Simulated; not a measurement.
Debugging a convergence test of the k-point mesh of P, space group P2/m (unnamed code through its Python package).

`kconv_p.py`
```python
import csv

import dft as az
import numpy as np

FUNCTIONAL = "pbesol"
VDW = "d4"
CUTOFF_EV = 320
OCCUPATIONS = "Fixed"
TOLERANCE = 1e-07
EXTRA_BANDS = 16


def main() -> None:
    vectors = np.array([
        [2.42469411, 0.0, 0.0],
        [0.0, 2.43853514, 0.0],
        [-0.02031446, 0.0, 4.8524329],
    ])
    crystal = (
        az.Lattice.of(vectors)
        .atom("P", (0.0, 0.0, 0.25057464))
        .atom("P", (3e-08, 0.0, 0.74942536))
    )

    job = (
        crystal.calculation()
        .functional(FUNCTIONAL, dispersion=VDW)
        .pseudopotentials("paw")
        .basis(CUTOFF_EV)
        .occupations(OCCUPATIONS)
        .mixing("broyden")
        .scf(tolerance=TOLERANCE, extra_bands=EXTRA_BANDS)
        .band_table()
    )

    rows = []
    for value in [(3, 3, 2), (4, 4, 2), (6, 6, 3), (7, 7, 4), (9, 9, 5), (11, 11, 6)]:
        data = job.kpoints(*value).run().report
        rows.append((value, data["free_energy_ev"] / len(data["lattice"]["sites"]), data["n_iterations"], data["gap_by_band_count_ev"], data["n_kpoints"]))

    with open("kconv.csv", "w", newline="") as handle:
        writer = csv.writer(handle)
        writer.writerow(["mesh", "F/atom (eV)", "iterations", "gap by band count (eV)", "k-points"])
        writer.writerows([round(v, 5) if isinstance(v, float) else v for v in row] for row in rows)

    for row in rows[:-1]:
        shift = 1000 * (row[1] - rows[-1][1])
        print(f"{row[0]}: {shift:+.2f} meV/atom" + ("  (within 1 meV)" if abs(shift) < 1 else ""))


if __name__ == "__main__":
    main()
```

`python kconv_p.py` gives:
```text
DeckWarning: basis.ecutwfc = 320 eV is below the records' recommended 420 eV, and the density's cutoff is lower with it unless basis.ecutrho_ratio is high enough to keep the records' density cutoff: compare with a run at a higher cutoff
RunWarning: iter 1: σ=0 fill of 5 bands saw a band overlap (occupied 17.2163 eV > unoccupied 9.3887 eV) — on an unconverged iterate often a transient of an unconverged empty band; one that stands at the close is told there (band_overlap_at_count); if the run fails to converge, the spectrum is likely genuinely metallic at σ=0 — use a smearing of finite width or the tetrahedron method (which not every kind of run takes: see the entry of scf.occupations.method in the input reference), with at least one empty band (raise scf.n_extra_bands, or leave it out; where the count is already the smallest k-point's plane-wave count, raise basis.ecutwfc first)
RunWarning: the bands overlap at the fill by count (5 filled at each k-point of a channel): the highest filled level, 17.212437 eV at k-index 1, stands 7.8753 eV over the lowest empty one, 9.337182 eV at k-index 7, so that a fill of the lowest levels lies lower and no gap is reported. A metal, or a carrier in a host's bands, wants a smearing of finite width or the tetrahedron method (`scf.occupations.method`). A defect's level that its images broaden is meant whole, and this fill is then the right one; a shifted mesh or single k-points narrow the overlap
Traceback (most recent call last):
  File "kconv_p.py", line 53, in <module>
    main()
    ~~~~^^
  File "kconv_p.py", line 39, in main
    data = job.kpoints(*value).run().report
           ~~~~~~~~~~~~~~~~~~~~~~~^^
  ...
dft.NonConvergedError: did not converge after 100 iterations: dr2 = 1.41e-2 (threshold 1.00e-7), under the density mixer `broyden`; at k-index 15, counted from 0 in this SCF's own list of k-points, the highest band that the last eigensolve's fill by count filled, 11.762193 eV, and the lowest that it left empty, 11.769084 eV, lay 6.891e-3 eV apart, the closest at any k-point: where those lie closer than the levels still move from one iteration to the next, and no symmetry of the run holds them equal, such a fill need not settle, and opposed starting moments at zero total moment, or else a narrow smearing, may settle it (`scf.occupations.method`, Limitations, in the input reference); raise `scf.max_iter`, which need not help a stalled SCF, or adjust the mixing (`scf.mixing`) or, under a smearing, its width (`scf.occupations.width`, in either direction: another width is another result); this SCF holds its density and magnetisation to the symmetry operations that it keeps, and cannot end on a state that breaks one of them: if the state sought breaks one, re-run with `crystal.symmetry.detect: false`, without `crystal.symmetry.time_reversal: true`, on a non-collinear deck whose state [...]
```
(Warnings from the package without file and line, shortened, repeats left out; library frames cut from the traceback.)

Why does it end like this?

The fault: fixed occupations, though the bands overlap at this level of theory. The correction:

```diff
--- before
+++ after
@@ -8,3 +8,4 @@
 CUTOFF_EV = 320
-OCCUPATIONS = "Fixed"
+OCCUPATIONS = "fermi_dirac"
+SIGMA = 0.1
 TOLERANCE = 1e-07
@@ -30,6 +31,5 @@
         .basis(CUTOFF_EV)
-        .occupations(OCCUPATIONS)
+        .occupations(OCCUPATIONS, width=SIGMA)
         .mixing("broyden")
         .scf(tolerance=TOLERANCE, extra_bands=EXTRA_BANDS)
-        .band_table()
     )
@@ -39,3 +39,3 @@
         data = job.kpoints(*value).run().report
-        rows.append((value, data["free_energy_ev"] / len(data["lattice"]["sites"]), data["n_iterations"], data["gap_by_band_count_ev"], data["n_kpoints"]))
+        rows.append((value, data["free_energy_ev"] / len(data["lattice"]["sites"]), data["n_iterations"], data["n_kpoints"]))
 
@@ -43,3 +43,3 @@
         writer = csv.writer(handle)
-        writer.writerow(["mesh", "F/atom (eV)", "iterations", "gap by band count (eV)", "k-points"])
+        writer.writerow(["mesh", "F/atom (eV)", "iterations", "k-points"])
         writer.writerows([round(v, 5) if isinstance(v, float) else v for v in row] for row in rows)
```

After the fix:

```console
$ python kconv_p.py
DeckWarning: basis.ecutwfc = 320 eV is below the records' recommended 420 eV, and the density's cutoff is lower with it unless basis.ecutrho_ratio is high enough to keep the records' density cutoff: compare with a run at a higher cutoff
(3, 3, 2): +60.54 meV/atom
(4, 4, 2): +320.71 meV/atom
(6, 6, 3): -35.09 meV/atom
(7, 7, 4): -16.23 meV/atom
(9, 9, 5): -23.66 meV/atom
```
(Warnings from the package without file and line.)

File `kconv.csv` afterwards:
```csv
mesh,F/atom (eV),iterations,k-points
"(3, 3, 2)",-740.25718,6,8
"(4, 4, 2)",-739.99701,6,18
"(6, 6, 3)",-740.35281,6,40
"(7, 7, 4)",-740.33395,6,60
"(9, 9, 5)",-740.34139,6,115
"(11, 11, 6)",-740.31772,6,204
```

The cutoff lies under the one recommended for these potentials. Dispersion corrections can be off by several per cent in the lattices of metals, and by several GPa in the pressure at a fixed cell. Within a few hundredths of an angstrom the cell has the higher group Pm-3m; the lower one is a small distortion. This isn't the structure that P takes at ambient conditions. Shifts are counted from the finest mesh, which is itself no proven limit. Wall time of the script: 9.6 s on 1 thread of Arm Neoverse V1, on a shared host, peak memory 0.38 GiB.
